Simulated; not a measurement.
# RbPbCl3 (Pm-3m), a vibration from a frozen displacement

These are results of DFT PBE+D3(BJ), scalar-relativistic, plane waves, PAW, not measurements. Cutoff 420 eV, Γ-centred 6×6×6 k-points, Gaussian smearing of 0.05 eV. Spin–orbit coupling is left out, which matters for the heavy elements here. No spin polarisation. Energies are free energies at this smearing, counted from the undisturbed cell; pressure is positive in compression.

The undisturbed cell (relaxed at this level; it needn't be the usual structure):

```xyz
5
Lattice="5.6410 0.0000 0.0000 0.0000 5.6410 0.0000 0.0000 0.0000 5.6410" Properties=species:S:1:pos:R:3 pbc="T T T"
Rb    2.8205    2.8205    2.8205
Pb    0.0000    0.0000    0.0000
Cl    2.8205    0.0000    0.0000
Cl    0.0000    2.8205    0.0000
Cl    0.0000    0.0000    2.8205
```

Atom 2 (Pb) is moved by x along the Cartesian unit vector (-1.000, 0.000, 0.000); the cell and all other atoms stay fixed. The cell's volume is 179.50 Å³; the moved atoms weigh 207.200 u together and the others 191.818 u. Some rows repeat others by symmetry and weren't run.

```
  x (Å)  ΔE (meV/cell) total force on the moved atoms along the move (eV/Å) pressure (GPa)
-0.1000          13.33                                                0.2771          0.1079
-0.0900          10.71                                                0.2458          0.0937
-0.0800           8.41                                                0.2156          0.0810
-0.0700           6.40                                                0.1864          0.0698
-0.0600           4.67                                                0.1581          0.0601
-0.0500           3.23                                                0.1306          0.0520
-0.0400           2.06                                                0.1037          0.0453
-0.0300           1.16                                                0.0773          0.0401
-0.0200           0.51                                                0.0513          0.0364
 0.0000           0.00                                                0.0000          0.0335
 0.0200           0.51                                               -0.0513          0.0364
 0.0300           1.16                                               -0.0773          0.0401
 0.0400           2.06                                               -0.1037          0.0453
 0.0500           3.23                                               -0.1306          0.0520
 0.0600           4.67                                               -0.1581          0.0601
 0.0700           6.40                                               -0.1864          0.0698
 0.0800           8.41                                               -0.2156          0.0810
 0.0900          10.71                                               -0.2458          0.0937
 0.1000          13.33                                               -0.2771          0.1079
```

Question: What frequency belongs to this motion?

Answer: The force constant is k = −dF/dx = 2.565 eV/Å², from the parabola through x = -0.0200, 0 and 0.0200. In every cell the moved atoms swing against the rest, so the mass is μ = m₁m₂/(m₁ + m₂) = 99.606 u, and ν̃ = 521.5 cm⁻¹ × √(|k|/μ) = 84 cm⁻¹. The pattern needn't be a normal mode: ν̃² is then a weighted mean of the squared nonzero frequencies at the zone centre of this cell, taken without macroscopic field, so it lies between the lowest and the highest of them.

Question: How far does the harmonic law reach?

Answer: At x = -0.100 Å, kx²/2 = 12.83 meV against the computed 13.33 meV (+3.9 %): the well is still close to harmonic there.

Many cubic perovskites lower their energy by tilts or polar distortions; a scan of this one displacement doesn't rule them out.

Cost: 10 runs of about 5.4 core-minutes in all, on Intel Xeon Processor @ 2.50GHz (Skylake/Cascade Lake) (shared hosts).